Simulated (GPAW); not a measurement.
## AlP: single point with HSE06

**What was measured.**

From a printed reference work, data compilation, for a bulk crystal of AlP at 4.2 K: band gap 2.505 eV (indirect).

The system is AlP.

```
CELL_PARAMETERS angstrom
0.00000 2.72550 2.72550
2.72550 0.00000 2.72550
2.72550 2.72550 0.00000
ATOMIC_POSITIONS crystal
P 0.75000 0.75000 0.75000
Al 0.00000 0.00000 0.00000
```

```json
{"Program": "GPAW 26.7.0", "Task": "single point", "Functional": "HSE06", "Potentials or basis": "GPAW PAW data sets (gpaw-data 1.2.1)", "Cutoff": "450 eV", "Basis": "pw", "k mesh": "6 × 6 × 6", "Occupations": "fermi-dirac, width 0.05 eV", "Spin": "no spin polarisation", "Maxiter": "60", "Ranks": "8"}
```

| Item | Value |
| --- | --- |
| Band gap on the k mesh | 2.30 eV, indirect (least direct gap 4.27 eV) |

Levels at points of the mesh, in eV from the valence-band top:
```csv
k point,band 1,band 2,band 3,band 4,band 5
"(0.00, 0.00, 0.00)",-12.79,0.00,0.00,0.00,4.27
"(0.50, 0.50, 0.00)",-10.18,-5.86,-2.32,-2.32,2.30
"(0.50, 0.50, 0.50)",-10.92,-6.10,-0.84,-0.84,3.68
```

Wall time 7.2 min on 8 MPI ranks on Intel(R) Xeon(R) Platinum 8259CL CPU @ 2.50GHz (Skylake/Cascade Lake) (shared host), peak memory 0.19 GiB a rank.

Against the measured gap of AlP, 2.505 eV (indirect; 4.2 K; a printed reference work, data compilation), the calculated 2.30 eV is off by -0.21 eV. The value is that of HSE06 on a finite k mesh, which can miss the band edges, without temperature or zero-point motion.
